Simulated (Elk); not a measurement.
# Hg (I4/mmm) in Elk: phonons with PBEsol

Aim: the phonons of Hg with PBEsol.

Program: Elk 11.2.3 (patched build). These are calculated values, not measurements. Logs are shortened: lines on timing, memory, paths and dates and some standing lists are left out, and cuts for length are marked.

## 1. Starting point

It takes space group I4/mmm (No. 139, tetragonal). The conventional cell has a = 3.753 Å, b = 3.753 Å, c = 3.834 Å, α = 90.00°, β = 90.00°, γ = 90.00°. Hg (site symmetry 4/mmm) has 12 Hg at 3.27 to 3.75 Å as nearest neighbours.

## 2. Phonons, PBEsol

Contents of elk.in:

```
tasks
  200
  230

xctype
  22

rgkmax
  8.0

gmaxvr
  14.0

lmaxapw
  10

lmaxo
  10

nrmtscf
  1.5

lorbcnd
  .true.

nempty
  8

epspot
  1e-07

epsengy
  1e-05

maxscl
  120

stype
  3

swidth
  0.001837466

radkpt
  30

ngridq
  2 2 2

lmaxi
  2

phwrite
  3
  0.0 0.0 0.0
  0.5 0.0 0.0
  0.5 0.5 0.5

sppath
  './'

avec
  -3.54651787101 3.54651787101 3.62231179935
  3.54651787101 -3.54651787101 3.62231179935
  3.54651787101 3.54651787101 -3.62231179935

atoms
  1
  'Hg.in'
  1
  0.5000000000 0.5000000000 0.0000000000   0.000 0.000 0.000

ngridk
  6 6 6
```

Contents of Hg.in:

```
 'Hg'                                       : spsymb
 'mercury'                                  : spname
  -80.0000                                  : spzn
   365653.2015                              : spmass
  0.223607E-06    2.8000    36.5968    700    : rminsp, rmt, rmaxsp, nrmt
  22                                        : nstsp
   1   0   1   2.00000  T                   : nsp, lsp, ksp, occsp, spcore
   2   0   1   2.00000  T
   2   1   1   2.00000  T
   2   1   2   4.00000  T
   3   0   1   2.00000  T
   3   1   1   2.00000  T
   3   1   2   4.00000  T
   3   2   2   4.00000  T
   3   2   3   6.00000  T
   4   0   1   2.00000  T
   4   1   1   2.00000  T
   4   1   2   4.00000  T
   4   2   2   4.00000  T
   4   2   3   6.00000  T
   4   3   3   6.00000  T
   4   3   4   8.00000  T
   5   0   1   2.00000  T
   5   1   1   2.00000  F
   5   1   2   4.00000  F
   5   2   2   4.00000  F
   5   2   3   6.00000  F
   6   0   1   2.00000  F
   1                                        : apword
    0.1500   0  F                           : apwe0, apwdm, apwve
   0                                        : nlx
   5                                        : nlorb
   0   2                                    : lorbl, lorbord
    0.1500   0  F                           : lorbe0, lorbdm, lorbve
    0.1500   1  F
   1   2                                    : lorbl, lorbord
    0.1500   0  F                           : lorbe0, lorbdm, lorbve
    0.1500   1  F
   2   2                                    : lorbl, lorbord
    0.1500   0  F                           : lorbe0, lorbdm, lorbve
    0.1500   1  F
   1   2                                    : lorbl, lorbord
    0.1500   0  F                           : lorbe0, lorbdm, lorbve
   -2.2710   0  T
   2   2                                    : lorbl, lorbord
    0.1500   0  F                           : lorbe0, lorbdm, lorbve
   -0.3442   0  T
```

Potentials or basis: APW+lo with conduction local orbitals.

Started as:

```sh
$ OMP_NUM_THREADS=2 elk
```

standard output:

```text
┌─────────────────────────────────┐
│ Elk code version 11.2.3 started │
└─────────────────────────────────┘

Info(readinput): the functional depends on the density's gradient
 twice the muffin-tin radial points are taken where nrmtscf is not given

┌────────────────────┐
│ Current task : 200 │
└────────────────────┘

Info(findsymcrys): atomic basis shift (lattice) :
  0.5000000000      0.5000000000       0.000000000
See GEOMETRY.OUT for new atomic positions
Info(phononsc): working on DYN_Q0000_0000_0000_S01_A001_P1.OUT

Info(phononsc): working on DYN_Q0102_0000_0000_S01_A001_P1.OUT

Info(phononsc): working on DYN_Q0102_0102_0000_S01_A001_P1.OUT

Info(phononsc): working on DYN_Q0102_0102_0102_S01_A001_P1.OUT

Info(phononsc): working on DYN_Q0000_0000_0000_S01_A001_P2.OUT

Info(phononsc): working on DYN_Q0102_0000_0000_S01_A001_P2.OUT

Info(phononsc): working on DYN_Q0102_0102_0000_S01_A001_P2.OUT

Info(phononsc): working on DYN_Q0102_0102_0102_S01_A001_P2.OUT

Info(phononsc): working on DYN_Q0000_0000_0000_S01_A001_P3.OUT

Info(phononsc): working on DYN_Q0102_0000_0000_S01_A001_P3.OUT

Info(phononsc): working on DYN_Q0102_0102_0000_S01_A001_P3.OUT

Info(phononsc): working on DYN_Q0102_0102_0102_S01_A001_P3.OUT

Info(dyntask): nothing more to do

┌────────────────────┐
│ Current task : 230 │
└────────────────────┘

Info(writephn): phonon frequencies and eigenvectors written to PHONON.OUT
 for all q-vectors in the phwrite list

┌──────────────────┐
│ Elk code stopped │
└──────────────────┘
```

Run time: 22 min. Hardware: 2 threads of Arm Neoverse V1, shared host; peak memory 0.19 GiB.

Results:

* Highest phonon frequency: 63 cm⁻¹

Phonon frequencies in cm⁻¹ (negative: imaginary):
| q point | frequencies |
| --- | --- |
| (0.000, 0.000, 0.000) | 0 0 0 |
| (0.500, 0.000, 0.000) | -17 -17 63 |
| (0.500, 0.500, 0.500) | 44 44 48 |

Caveat: some modes are imaginary; the k mesh of the displaced cells comes from radkpt, not ngridk, and is coarse. Spin-orbit coupling is left out, which matters for the levels of Hg.
